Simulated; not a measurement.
Straining VRu

These are results of an electronic-structure code, DFT PBE, scalar-relativistic, plane waves, PAW, not measurements. (420 eV cutoff, 14×14×14 k-mesh, Gaussian smearing of 0.10 eV, no spin polarisation)

Starting point, cell and atoms relaxed:

```xyz
2
Lattice="3.0048 0.0000 0.0000 0.0000 3.0048 0.0000 0.0000 0.0000 3.0048" Properties=species:S:1:pos:R:3 pbc="T T T"
V     1.5024    1.5024    1.5024
Ru    0.0000    0.0000    0.0000
```

Deformation: all cell vectors scaled alike, the atoms relaxed, all within the symmetry that the strain leaves. Energies are extrapolated to zero smearing.

Task: Give the structure at -1.0 %.

Result:
```xyz
2
Lattice="2.9747 0.0000 0.0000 0.0000 2.9747 0.0000 0.0000 0.0000 2.9747" Properties=species:S:1:pos:R:3 pbc="T T T"
V     1.4874    1.4874    1.4874
Ru    0.0000    0.0000    0.0000
```
Space group Pm-3m (221), 9.6 meV/atom over the relaxed crystal.

Timing: 7 of the runs behind this (PBE single point; inputs of 2 atoms) took 1.5 to 3.2 s of wall time each (median 1.7 s), on one thread (processor not recorded). The program was a development build.
